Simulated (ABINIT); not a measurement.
Write the native input for ABINIT 10.8.3 (patched build) that does the following.

* Task: single point
* Functional: LDA
* Potentials or basis: JTH PAW LDA v2.0
* Cutoff: 408 eV
* k mesh: 12 × 12 × 6
* Occupations: fermi-dirac, width 0.05 eV
* Spin: no spin polarisation
* Fine-grid cutoff: 816.342 eV

Crystal: TiSe2.

```
Se Ti
1.0
     3.53600    0.00000    0.00000
    -1.76800    3.06227    0.00000
     0.00000    0.00000    6.00400
Se Ti
2 1
Direct
  0.66667 0.33333 0.74480
  0.33333 0.66667 0.25520
  0.00000 0.00000 0.00000
```

The input as run:

run.abi

```
# Pseudopotentials
pp_dirpath "./"
pseudos "Se.LDA_PW-JTH.xml, Ti.LDA_PW-JTH.xml"

# Structure
acell 3.536 3.536 6.004 Angstrom
rprim
     1.0000000000     0.0000000000     0.0000000000
    -0.5000000000     0.8660254038     0.0000000000
     0.0000000000     0.0000000000     1.0000000000
ntypat 2
znucl 34 22
natom 3
typat 1 1 2
xred
     0.6666666667     0.3333333333     0.7448000000
     0.3333333333     0.6666666667     0.2552000000
     0.0000000000     0.0000000000     0.0000000000

# Plane-wave basis
ecut 15.0
pawecutdg 30.0

# k points
kptopt 1
ngkpt 12 12 6
nshiftk 1
shiftk 0.0 0.0 0.0

# Exchange and correlation
ixc 7

# Bands and occupations
nband 16
occopt 3
tsmear 0.00183747

# SCF cycle
nstep 100
tolvrs 1.0e-9

# Output
iomode 3
prtwf 0
prtden 0
prteig 0
prtebands 0
```

Potentials or basis: JTH PAW LDA v2.0.

The run is started by

```console
$ abinit run.abi > log 2>&1
```

It gave:

- Pressure: -4.6 GPa
- Largest force: 0.263 eV/Å
- Band gap on the k mesh: none (metal or under the smearing width)
- Valence electrons inside the program's atomic spheres: Se 3.98; Ti 10.13

Run time: 67 s on 1 thread of Arm Neoverse V1, on a shared host, peak memory 0.14 GiB.
